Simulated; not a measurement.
The cell is a 12-atom cell of Ca2Sn (Pnma) from a materials database; cell and atoms were relaxed with r2SCAN. Space group Pnma (No. 62), orthorhombic; a = 7.909 Å, b = 5.080 Å, c = 9.520 Å in the conventional setting, 31.88 Å³ an atom. Ca has 4 Sn at 3.14–3.24 Å and 8 Ca at 3.72–3.84 Å; Ca has 5 Sn at 3.32–3.70 Å and 6 Ca at 3.72–3.84 Å; Sn has 9 Ca at 3.14–3.70 Å.

```cif
data_structure
_symmetry_space_group_name_H-M 'P 1'
_symmetry_Int_Tables_number 1
_cell_length_a 7.9094
_cell_length_b 5.0800
_cell_length_c 9.5204
_cell_angle_alpha 90.000
_cell_angle_beta 90.000
_cell_angle_gamma 90.000
_cell_volume 382.53
loop_
_atom_site_label
_atom_site_type_symbol
_atom_site_fract_x
_atom_site_fract_y
_atom_site_fract_z
_atom_site_occupancy
Ca1 Ca 0.84186 0.75000 0.42831 1
Ca2 Ca 0.15814 0.25000 0.57169 1
Ca3 Ca 0.34186 0.75000 0.07169 1
Ca4 Ca 0.65814 0.25000 0.92831 1
Ca5 Ca 0.97899 0.75000 0.81553 1
Ca6 Ca 0.02101 0.25000 0.18447 1
Ca7 Ca 0.47899 0.75000 0.68447 1
Ca8 Ca 0.52101 0.25000 0.31553 1
Sn1 Sn 0.24937 0.75000 0.39301 1
Sn2 Sn 0.75063 0.25000 0.60699 1
Sn3 Sn 0.74937 0.75000 0.10699 1
Sn4 Sn 0.25063 0.25000 0.89301 1
```

3 runs of a PAW code on this cell differ in the functional (and in the settings that go with it). Levels are in eV from each run's valence top; v1 is the last filled band, c1 the first empty one.

Run A, mean stress +0.4 GPa (compression positive):

| point | v5 | v3 | v1 | c1 | c2 | c3 |
| --- | --- | --- | --- | --- | --- | --- |
| Γ | -0.73 | -0.71 | 0.00 | 0.05 | 0.74 | 0.84 |
| X | -0.89 | -0.80 | -0.67 | 0.69 | 0.69 | 0.84 |
| S | -1.72 | -0.70 | -0.70 | 0.95 | 0.95 | 0.95 |
| Y | -1.51 | -1.08 | -0.80 | 0.34 | 0.34 | 0.86 |

Run B, mean stress 0.0 GPa (compression positive):

| point | v5 | v3 | v1 | c1 | c2 | c3 |
| --- | --- | --- | --- | --- | --- | --- |
| Γ | -0.77 | -0.76 | 0.00 | 0.28 | 0.99 | 1.14 |
| X | -0.94 | -0.83 | -0.73 | 0.93 | 0.93 | 1.08 |
| S | -1.80 | -0.75 | -0.75 | 1.20 | 1.20 | 1.20 |
| Y | -1.56 | -1.16 | -0.85 | 0.58 | 0.58 | 1.10 |

Run C, mean stress +0.3 GPa (compression positive):

| point | v5 | v3 | v1 | c1 | c2 | c3 |
| --- | --- | --- | --- | --- | --- | --- |
| Γ | -0.95 | -0.84 | 0.00 | 0.37 | 1.07 | 1.23 |
| X | -1.04 | -0.95 | -0.87 | 1.06 | 1.06 | 1.21 |
| S | -2.07 | -0.83 | -0.83 | 1.36 | 1.36 | 1.36 |
| Y | -1.77 | -1.34 | -0.98 | 0.65 | 0.65 | 1.30 |

Q: Match the runs to PBE, r2SCAN, HSE06.

A: A is PBE, B is r2SCAN, C is HSE06. In order of the gap: PBE 0.05, r2SCAN 0.28, HSE06 0.37 eV. The stress vanishes for r2SCAN, which relaxed the cell.

No spin polarisation and no zero-point or thermal motion.

Spin-orbit coupling is left out, which matters wherever the heavy atoms make up the band edges.

The program warns that its thresholds are loose for a hybrid's stress.

Gaps or overlaps of about a tenth of an eV are at the limit of these meshes: between the points read a gap can be smaller or closed.

The meshes of the hybrids are coarse, so their gaps aren't converged to the digits shown.

Wall-clock times with 12 atoms in the input: r2SCAN single point, 8.2 s; PBE band structure, 8.6 s; PBE relaxation, 52 s; r2SCAN relaxation, 58 s; HSE06 single point, 82 s. They ran on one NVIDIA H100 GPU, with 2 threads of AMD EPYC 7R13 (Zen 3). This isn't a like-for-like benchmark. The hosts were shared, so the times are rough. The program was a development build.
